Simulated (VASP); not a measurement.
A calculation with VASP 6.6.1 of Sb2Os (ASE script, Cartesian positions):

The input run.py:

```python
from ase.calculators.vasp import Vasp
from ase.dft.bandgap import bandgap
from ase.io import read

atoms = read('Sb2Os.xyz')
calc = Vasp(
    directory='calc',
    xc='rpbe',
    pp='PBE',
    setups='minimal',
    prec='Accurate',
    encut=500,
    ediff=1e-06,
    ismear=0,
    sigma=0.02,
    lreal=False,
    lasph=True,
    nelm=60,
    algo='Normal',
    isif=2,
    lwave=False,
    lcharg=False,
    kpts=[5, 4, 8],
    gamma=True,
    nbands=27,
)
atoms.calc = calc

print('energy (eV):', atoms.get_potential_energy())
print('free energy (eV):', atoms.get_potential_energy(force_consistent=True))
print('forces (eV/A):')
print(atoms.get_forces())
print('stress (eV/A^3, Voigt):', atoms.get_stress())
print('Fermi level (eV):', calc.get_fermi_level())
gap, top, bottom = bandgap(calc)
print('band gap (eV):', gap, 'from (spin, k, band)', top, 'to', bottom)
```

Sb2Os.xyz

```xyz
6
Lattice="5.9381000000 0.0000000000 0.0000000000 0.0000000000 6.6961000000 0.0000000000 0.0000000000 0.0000000000 3.2044000000" Properties=species:S:1:pos:R:3 pbc="T T T"
Os     2.9690500000      3.3480500000      1.6022000000
Os     0.0000000000      0.0000000000      0.0000000000
Sb     1.8975198550      5.7512133290      1.6022000000
Sb     4.0405801450      0.9448866710      1.6022000000
Sb     4.8665698550      4.2929366710      0.0000000000
Sb     1.0715301450      2.4031633290      0.0000000000
```

Potentials or basis: VASP PAW PBE potentials, release 64 (Os, Sb).

The run is started by

```bash
$ python run.py
```

Write the same calculation in another form: native input, structure from a POSCAR.

As run:

File INCAR:

```
PREC = Accurate
ENCUT = 500
EDIFF = 1E-6
ISMEAR = 0
SIGMA = 0.02
LREAL = False
LASPH = True
NELM = 80
ALGO = Fast
ISIF = 2
LWAVE = False
LCHARG = False
GGA = RP
```

Contents of KPOINTS:

```
Automatic mesh
0
Gamma
  5 4 8
```

File POSCAR:

```
Sb2Os
5.9381
    1.000000000000      0.000000000000      0.000000000000
    0.000000000000      1.127650258500      0.000000000000
    0.000000000000      0.000000000000      0.539633889628
Os Sb
2 4
Direct
    0.5000000000      0.5000000000      0.5000000000
    0.0000000000      0.0000000000      0.0000000000
    0.3195500000      0.8588900000      0.5000000000
    0.6804500000      0.1411100000      0.5000000000
    0.8195500000      0.6411100000      0.0000000000
    0.1804500000      0.3588900000      0.0000000000
```

Potentials or basis: VASP PAW PBE potentials, release 64 (Os, Sb).

Command:

```console
$ cat potpaw_PBE.64/Os/POTCAR potpaw_PBE.64/Sb/POTCAR > POTCAR
$ mpirun -np 1 vasp_std > vasp.out
```

Both were run:

|  | ASE script, Cartesian positions | native input, structure from a POSCAR |
| --- | --- | --- |
| Pressure | 7.3 GPa | 7.3 GPa |
| Largest force | 0.178 eV/Å | 0.178 eV/Å |
| Band gap on the k mesh | 0.47 eV, indirect (least direct gap 0.82 eV) | 0.47 eV, indirect (least direct gap 0.82 eV) |

Keys that steer only the numerical path or the files written may differ.

Caveat: the PAW data sets were made with another functional, which shifts forces and pressure a little; spin-orbit coupling is left out, which moves the levels of the heavy elements; an odd mesh through Γ misses points on the zone boundary, where band edges often lie.

Of two timed runs behind this (RPBE single point; inputs of 6 atoms), the shorter took 1.7 min of wall time and the longer 1.8 min, on one MPI rank of Intel Xeon Platinum 8259CL (Skylake/Cascade Lake). The hosts were shared, so the times are rough.
